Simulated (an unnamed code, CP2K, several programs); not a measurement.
Energy against volume for Ga2HgTe4 (I-4) from a database structure, at fixed shape and fractional coordinates, computed by several methods (PBE and r2SCAN, where shown, with plane waves in the unnamed code); the cell shown is that of r2SCAN. With free coordinates or axes held, a curve is too stiff, and on another method's shape its minimum isn't the method's own volume. Space group I-4 (No. 82), tetragonal; a = 6.207 Å, c = 11.888 Å in the conventional setting, 32.72 Å³ an atom. Ga is surrounded by 4 Te at 2.64 Å; Ga is surrounded by 4 Te at 2.65 Å; Hg is surrounded by 4 Te at 2.84 Å; Te is surrounded by 2 Ga at 2.64–2.65 Å and 1 Hg at 2.84 Å. Calculated for a static, non-magnetic cell. Energies count from each curve's lowest point; fits are third-order Birch-Murnaghan.

Space group I-4 (No. 82). a = 6.207 Å, b = 6.207 Å, c = 11.888 Å, α = 90.00°, β = 90.00°, γ = 90.00°
```
atom  site  symmetry       x       y       z
  Ga    2b      -4..  0.5000  0.5000  0.0000
  Ga    2d      -4..  0.5000  0.0000  0.2500
  Hg    2a      -4..  0.0000  0.0000  0.0000
  Te    8g         1  0.7748  0.2455  0.3621
```

light PBE (260 eV, its own mesh), on the shape of the cell shown:
```csv
V (Å³/atom),E (meV/atom)
30.103,98.14
31.412,74.66
32.721,23.16
34.030,0.00
35.339,35.23
36.647,60.91
```
The points scatter about a smooth fit, as a low cutoff and a light mesh can make them, so no fit is quoted.

PBE/SZV (CP2K), on the shape of the cell shown:
```tsv
V (Å³/atom)	E (meV/atom)
28.794	272.62
30.758	130.58
32.721	46.27
34.684	8.66
36.647	0.00
```
The lowest point is an end point, so the minimum isn't bracketed.

PBE/DZVP (CP2K), on the shape of the cell shown:
```csv
V (Å³/atom),E (meV/atom)
28.794,144.15
30.758,51.15
32.721,6.10
34.684,0.00
36.647,16.24
```
The points scatter about a smooth fit, so no fit is quoted.

**Question.** PBE, on the shape of its own relaxed cell, gives

| V (Å³/atom) | E (meV/atom) |
| --- | --- |
| 31.643 | 16.64 |
| 32.653 | 3.97 |
| 33.663 | 0.00 |
| 34.673 | 3.34 |
| 35.683 | 12.82 |

What equilibrium volume and bulk modulus follow?

**Answer.** V₀ = 33.68 Å³ an atom and B₀ = 38 GPa.

r2SCAN, on the shape of its own relaxed cell:
```tsv
V (Å³/atom)	E (meV/atom)
30.758	18.44
31.739	4.33
32.721	0.00
33.702	3.91
34.684	14.76
```
V₀ = 32.72 Å³ an atom and B₀ = 45 GPa.

Wall times with 7 atoms in the input, where recorded: PBE single point in the unnamed code (11 runs), 1 to 21 s each; r2SCAN single point in the unnamed code (5 runs), 42 to 49 s each. They ran on 2 threads of Arm Neoverse V2. The hosts were shared, and the unnamed code was a development build.
